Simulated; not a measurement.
TiMo: equation of state with PBEsol

TiMo:

```xyz
2
Lattice="1.5936 -2.3604 0.0000 1.5936 2.3604 0.0000 0.0000 0.0000 4.2507" Properties=species:S:1:pos:R:3 pbc="T T T"
Mo    0.0000    0.0000    0.0000
Ti    1.5936    0.0000    2.1254
```

The cell comes from a database or a generator and needn't be the stable form of this composition.

* Program: an electronic-structure code
* Task: equation of state
* Functional: PBEsol
* Potentials or basis: built-in PAW
* Cutoff: 420 eV
* Density cutoff: 1680 eV
* k mesh: 10 × 10 × 6
* Occupations: fermi-dirac, width 0.05 eV
* Spin: no spin polarisation

```
Equilibrium volume                        : 15.40 Å³/atom
Bulk modulus at fixed shape and positions : 188 GPa
Pressure derivative of the bulk modulus   : 3.8
```

Energy against volume, from the lowest point:
```
volume (Å³/atom)  energy (meV/atom)
          15.030               5.22
          15.350               0.00
          15.669               2.70
          15.989              12.56
          16.309              28.91
          16.629              51.13
          16.948              78.67
```

It used 62 s of CPU time on 2 threads of Intel(R) Xeon(R) Processor @ 2.50GHz (Skylake/Cascade Lake), with other jobs on the host, which was overloaded at the time.

Caveat: the cell was scaled at fixed shape and fractional positions, which overstates the stiffness of a crystal with free parameters, most of all of layers and chains.
